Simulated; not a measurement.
**Notes on Cs2PdCl4**

```xyz
7
Lattice="7.4203 0.0000 0.0000 0.0000 7.4203 0.0000 0.0000 0.0000 4.6820" Properties=species:S:1:pos:R:3 pbc="T T T"
Cs    0.0000    3.7101    2.3410
Cs    3.7101    0.0000    2.3410
Pd    0.0000    0.0000    0.0000
Cl    1.6399    1.6399    0.0000
Cl    5.7804    1.6399    0.0000
Cl    5.7804    5.7804    0.0000
Cl    1.6399    5.7804    0.0000
```

The numbers come from plane-wave PAW DFT: PBE, no spin polarisation, 420 eV, 4×4×6 Γ-centred k points, fermi-dirac occupations (width 0.1 eV). Nothing was relaxed.

Problem. Which element gives electrons and which takes them?

Solution. Bader charges in e: Cs +0.86, Pd +0.57, Cl -0.57. In the mean Cs gives up most and Cl takes most.

Problem. Describe some of the short contacts.

Solution. Pd–Cl at 2.32 Å: least valence density 0.60 e/Å³ and ELF 0.23 there. Cs–Cl at 3.53 Å: least valence density 0.07 e/Å³ and ELF 0.05 there, a closed-shell (ionic or weak) contact. These are pseudo-fields; inside the PAW spheres they differ from the all-electron ones.

Problem. Metal or insulator? Give the gap.

Solution. The gap is 1.72 eV, direct at the points sampled.

Problem. Is it stable against the elements?

Solution. -1.46 eV an atom against the elements' usual phases (free molecules for gases, crystals otherwise, with no correction for O₂ or N₂), so it is bound against them; other compounds may still compete. Relaxing would lower it.

Problem. Which orbitals make up the band edges?

Solution. Within 0.7 eV of the edges, the states project mainly on Pd d (64 %) and Cl p (32 %) below the gap and on Cl p (51 %) and Pd d (43 %) above it.

Origin: a database entry at a rescaled volume. Caveats: the exchange-correlation potential is rough where the density is thin.

The run behind this (7 atoms in its input) needed 71 s on one thread (processor not recorded). The program was a development build.
